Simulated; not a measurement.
Input of a run:

Contents of input.yaml:

```yaml
crystal:
  lattice:
    - [2.1411642013, 1.236201728, 7.58498069]
    - [-2.1411642013, 1.236201728, 7.58498069]
    - [0.0, -2.472403456, 7.58498069]
  atoms:
    - { symbol: Bi, position: [0.0, 0.0, 0.0] }
    - { symbol: Tl, position: [0.5, 0.5, 0.5] }
    - { symbol: Se, position: [0.26119637, 0.26119637, 0.26119637] }
    - { symbol: Se, position: [0.73880363, 0.73880363, 0.73880363] }
hamiltonian:
  xc: lda
  pseudopotentials: { kind: paw }
kpoints:
  mp_grid: { grid: [5, 5, 5] }
scf:
  occupations: { method: fermi_dirac, width: 0.05 }
phonons:
  method: dfpt
```

Potentials or basis: built-in PAW.

Run with:

```bash
$ dft run input.yaml --threads 2 --pin off --max-ram 5632MiB --backend cpu --events-out ev --progress --plain --runs-dir out
```

(1) Predict the highest phonon frequency at Γ, LO-TO splitting left out.

(2) Predict the band gap on the k mesh.

Answers

(1) 140 cm⁻¹.

(2) 0.10 eV, direct.

Caveat: some modes are imaginary; odd divisions of the mesh miss points on the zone boundary, where band edges often lie, so the gap on the mesh can be too wide; spin-orbit coupling is left out, which as a rule narrows the gap of such compounds by several tenths of an eV.

Cost: the LDA phonon run behind this needed 69 s (wall time) on 2 threads of Intel Xeon Platinum 8488C (Sapphire Rapids), with a peak memory of 1 GiB. The host was shared with other jobs. The program was a development build.
